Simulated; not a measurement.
MoSe₂ (R3m) from a database of computed structures, relaxed with r2SCAN+rVV10 in a plane-wave code. It is trigonal, R3m (No. 160); conventional cell a = 3.308 Å, c = 19.599 Å, 20.64 Å³ an atom. Mo is surrounded by 6 Se at 2.53 Å; Se is surrounded by 3 Mo at 2.53 Å.

The axes x, y and z are those of this cell:
```xyz
3
Lattice="1.6542 0.9550 6.5332 -1.6542 0.9550 6.5332 0.0000 -1.9101 6.5332" Properties=species:S:1:pos:R:3 pbc="T T T"
Mo    0.0000    0.0000   13.0689
Se    0.0000    0.0000    8.1910
Se    0.0000    0.0000    4.8793
```

Unstrained: With PBE the valence top lies at T and the conduction bottom at Γ–S₀ (0.55 of the way from Γ), 0.904 eV higher; the smallest vertical gap, at k = (-0.163, 0.163, -1/2), is 1.460 eV. r2SCAN gives an indirect gap of 1.020 eV, from T to Γ–S₀ (0.55 of the way from Γ); the least direct gap is 1.553 eV at k = (-0.163, 0.163, -1/2). The HSE06 gap is indirect, 1.408 eV (T to Γ–S₀ (0.55 of the way from Γ)), below the direct gap of 1.896 eV at k = (1/6, -1/2, -1/6). Meshes: PBE 10×10×10, r2SCAN 10×10×10, HSE06 6×6×6. Strains are changes of length per length. After each strain the atoms were relaxed again with r2SCAN+rVV10 within the symmetry that the strain leaves, so tilts or polar shifts that break it weren't tested; points keep the names that they have in the unstrained zone. The values are computed, spin-unpolarised, and not measurements.

(1) Apply biaxial +1.81 % in x and y, z held. How far does the gap move, against the unstrained cell?

Results:

(1) PBE: the gap goes from 0.904 to 0.760 eV (-0.144 eV); the edges go from T → Γ–S₀ (0.55) to T → (0.133, 0.466, -0.198). r2SCAN: the gap goes from 1.020 to 0.818 eV (-0.202 eV); the edges go from T → Γ–S₀ (0.55) to T → (0.133, 0.466, -0.198).

Spin-orbit coupling is left out.

Where an edge lies off the special points, it is a point of the mesh or the k point where a search put PBE's edge or least direct gap, reused for the other functionals, whose own edges may lie a little apart.

Coordinates of k points refer to the reciprocal vectors of the primitive cell of the runs.

Wall times with 3 atoms in the input: PBE single point (2 runs), 8.5 to 11 s each; r2SCAN single point (2 runs), 21 to 27 s each; HSE06 single point, 7.5 min. They ran on 4 threads of Arm Neoverse N1 or Intel Xeon at 2.5 GHz (Skylake/Cascade Lake). Launch command of the longest: `dft run input.yaml --threads 4 --pin off --max-ram 4608MiB --backend cpu --events-out ev --progress --plain --runs-dir out`. The times give a sense of scale, and aren't a controlled comparison. The hosts were shared with other jobs. The program was a development build.
